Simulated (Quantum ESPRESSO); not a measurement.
GdP under changes of volume

One of the cells (23.638 Å³/atom); the others are scaled copies at fixed shape and fractional positions:

```
Gd P
1.0
     0.00000    2.86994    2.86994
     2.86994    0.00000    2.86994
     2.86994    2.86994    0.00000
Gd P
1 1
Cartesian
  0.0000 0.0000 0.0000
  2.8699 2.8699 2.8699
```

The cell comes from a database or a generator and needn't be the stable form of this composition.

* Program: Quantum ESPRESSO 7.5
* Functional: PBEsol
* Potentials or basis: SSSP 1.3 efficiency PBE
* Cutoff: 748 eV
* Density cutoff: 5987 eV
* k mesh: 8 × 8 × 8
* Occupations: fermi-dirac, width 0.05 eV
* Spin: collinear spin, ferromagnetic start
* Starting moments: [7.0, 0.0] μB

```csv
volume (Å³/atom),energy over the lowest point (meV/atom),pressure (GPa),moment (μB per cell)
22.220,?,?,?
22.693,0.00,-0.1,6.97
23.166,2.96,-1.9,6.98
23.638,10.68,-3.4,6.98
24.111,22.66,-4.8,6.98
24.584,38.52,-6.1,6.99
25.057,57.88,-7.2,6.99
```

Task: What does the run at 22.220 Å³/atom give?

Result: Energy over the lowest point 2.27 meV/atom; pressure 1.6 GPa; moment 6.97 μB per cell.

Worked out: A Birch-Murnaghan fit of order 3 (a polynomial in V^(-2/3)) to the other rows has its minimum at 22.65 Å³/atom, just outside them, with B0 = V·E''(V) = 86 GPa and B' = 3.9. It gives 2.28 meV/atom at 22.220 Å³/atom, against the run's 2.27, and -dE/dV = 1.7 GPa, against 1.6. A straight line through the other rows of the moment, of slope 0.00786 μB per Å³/atom, extrapolates to 6.97 μB, against the run's 6.97.

Energies are extrapolated to zero smearing.

Caveats: the potentials were made for another functional, which shifts forces and pressure; a cell with one magnetic atom can't hold antiferromagnetic order, which such compounds often take; without U or exact exchange the f levels are misplaced, which can shift volumes.

Time and hardware: 7 timed runs behind this (PBEsol single point; inputs of 2 atoms) took 37 to 44 s of wall time each (median 43 s), on 2 MPI ranks of Intel Xeon 6975P-C (Granite Rapids). Launch command: `OMP_NUM_THREADS=1 mpirun -n 2 pw.x -nk 2 -in pw.in > pw.out`. The hosts were shared with other jobs.
